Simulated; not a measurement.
**BW: the effect of functional**

Crystal: BW.

```xyz
4
Lattice="1.5486 -4.1545 0.0000 1.5486 4.1545 0.0000 0.0000 0.0000 3.0319" Properties=species:S:1:pos:R:3 pbc="T T T"
W     1.5486    2.9529    0.7580
W     1.5486   -2.9529    2.2740
B     1.5486    0.5070    0.7580
B     1.5486   -0.5070    2.2740
```

The cell comes from a database or a generator and needn't be the stable form of this composition.

The cell isn't the ideal one: volume scaled by 0.94.

Alike in all runs:

```yaml
Program: an electronic-structure code
Task: single point
Potentials_or_basis: built-in PAW
k_mesh: 9 × 9 × 9
Occupations: fermi-dirac, width 0.05 eV
Spin: no spin polarisation
```

```csv
functional,cutoff,pressure (GPa),largest force (eV/Å)
LDA,420 eV (not typed: the program's choice for these potentials),13.6,0.17
PBEsol,420 eV (not typed: the program's choice for these potentials),20.5,0.21
r2SCAN,500 eV (not typed: the program's choice for these potentials),?,?
```

Problem. What does the run with functional r2SCAN give?

Solution. Pressure 24.0 GPa; largest force 0.19 eV/Å.

Caveats: the PAW data sets come from PBE, with cores solved anew for the run's functional, which leaves a small shift of forces and pressure.

Runs at the PBE level aren't shown here.

Wall-clock times with 4 atoms in the input: PBEsol single point, 4.4 s; LDA single point, 5.7 s; r2SCAN single point, 14 s. They ran on one thread of Intel Xeon at 2.3 GHz. Each time covers all that its run computed. The hosts were shared with other jobs. The program was a development build.
